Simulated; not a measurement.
# What is wrong with this input? (MnPt₃)

Someone meant to compute MnPt₃ with PBE, plane waves and PAW and wrote this input.

```yaml
crystal:
  lattice:
    - [3.897, 0.0, 0.0]
    - [0.0, 3.897, 0.0]
    - [0.0, 0.0, 3.897]
  atoms:
    - { symbol: Mn, position: [0.0, 0.0, 0.0], spin: 4.13 }
    - { symbol: Pt, position: [0.0, 0.5, 0.5], spin: 0.17 }
    - { symbol: Pt, position: [0.5, 0.0, 0.5], spin: 0.17 }
    - { symbol: Pt, position: [0.5, 0.5, 0.0], spin: 0.17 }
basis:
  ecutwfc: 420
kpoints:
  mp_grid: { grid: [12, 12, 12] }
hamiltonian:
  xc: pbe
scf:
  occupations: { method: fixed }
output:
  forces: true
  stress: true
  eigenvalues: true
  populations: true
magnetization:
  spin_polarized: true
```

Command:

```bash
dft run input.yaml --threads 1 --pin off --max-ram 2560MiB --backend cpu --events-out ev --progress --plain --runs-dir out
```

Output, shortened:

```text
Error: inconsistent input (scf.occupations.method, magnetization): a σ = 0 step fill (method: fixed, or a smearing width below the step floor) cannot realise an odd electron count (69) without a locked total moment — the per-k integer fill puts the same N_el/2 bands in each spin channel …
```

Question: Which fault does the input hold?
A. Fixed occupations on a metal
B. Spin-orbit coupling without non-collinear spin
C. Lattice vectors converted from bohr twice
D. A smearing that washes the moments out
E. No empty bands beside a smearing

Answer: A. Without a lock, fixed occupations put as many bands into one spin channel as into the other, which a net moment or an odd electron count rules out, and in a metal no fixed count holds at every k-point. The cure is a smearing.

The change to the input (which also takes the starting moments of the reference run):

```diff
 crystal:
   atoms:
-    - { symbol: Pt, position: [0.0, 0.5, 0.5], spin: 0.17 }
-    - { symbol: Pt, position: [0.5, 0.0, 0.5], spin: 0.17 }
-    - { symbol: Pt, position: [0.5, 0.5, 0.0], spin: 0.17 }
+    - { symbol: Pt, position: [0.0, 0.5, 0.5], spin: 0.14 }
+    - { symbol: Pt, position: [0.5, 0.0, 0.5], spin: 0.14 }
+    - { symbol: Pt, position: [0.5, 0.5, 0.0], spin: 0.14 }
 scf:
-  occupations: { method: fixed }
+  occupations: { method: gaussian, width: 0.1 }
```

With the mended input the run converges and gives a pressure of 5.26 GPa, no gap, site moments (μB) Mn +3.76, Pt +0.15 (×3).

The mended run took 40 s on 1 thread of Arm Neoverse V1, with other jobs on the host, peak memory 0.58 GiB.